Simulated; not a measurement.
# TaRu under changes of volume

One of the cells (15.794 Å³/atom); the others are scaled copies at fixed shape and fractional positions:

```
Ta Ru
1.0
     3.05300    0.00000    0.00000
     0.00000    3.05300    0.00000
     0.00000    0.00000    3.38900
Ta Ru
1 1
Direct
  0.50000 0.50000 0.50000
  0.00000 0.00000 0.00000
```

```yaml
Program: an electronic-structure code
Functional: HSE06
Potentials_or_basis: built-in PAW
Cutoff: "420 eV (not typed: the program's choice for these potentials)"
k_mesh: 6 × 6 × 6
Occupations: fermi-dirac, width 0.05 eV
Spin: no spin polarisation
```

```tsv
volume (Å³/atom)	energy over the lowest point (meV/atom)	pressure (GPa)
14.846	31.25	14.8
15.162	?	?
15.478	0.00	1.8
15.794	2.26	-3.8
16.110	14.81	-8.7
16.426	36.51	-13.2
16.742	66.45	-17.1
```

Task: What does the run at 15.162 Å³/atom give?

Result: Energy over the lowest point 9.21 meV/atom; pressure 7.9 GPa.

Worked out: A Birch-Murnaghan fit of order 3 (a polynomial in V^(-2/3)) to the other rows has its minimum at 15.57 Å³/atom with B0 = V·E''(V) = 277 GPa and B' = 4.5 at fixed shape and positions, which overstates the stiffness. It gives 9.21 meV/atom at 15.162 Å³/atom, against the run's 9.21, and -dE/dV = 7.8 GPa, against 7.9.

Energies are extrapolated to zero smearing.

Caveats: the PAW data sets come from PBE, with cores solved anew for the run's functional, which leaves a small shift of forces and pressure; the thresholds are loose for stress.

Cost: 7 timed runs behind this (HSE06 single point; inputs of 2 atoms) needed 28 to 41 s of wall time each (median 35 s), on one NVIDIA H100 GPU, with 2 threads of AMD EPYC 7R13 (Zen 3). The hosts were shared with other jobs. The program was a development build.
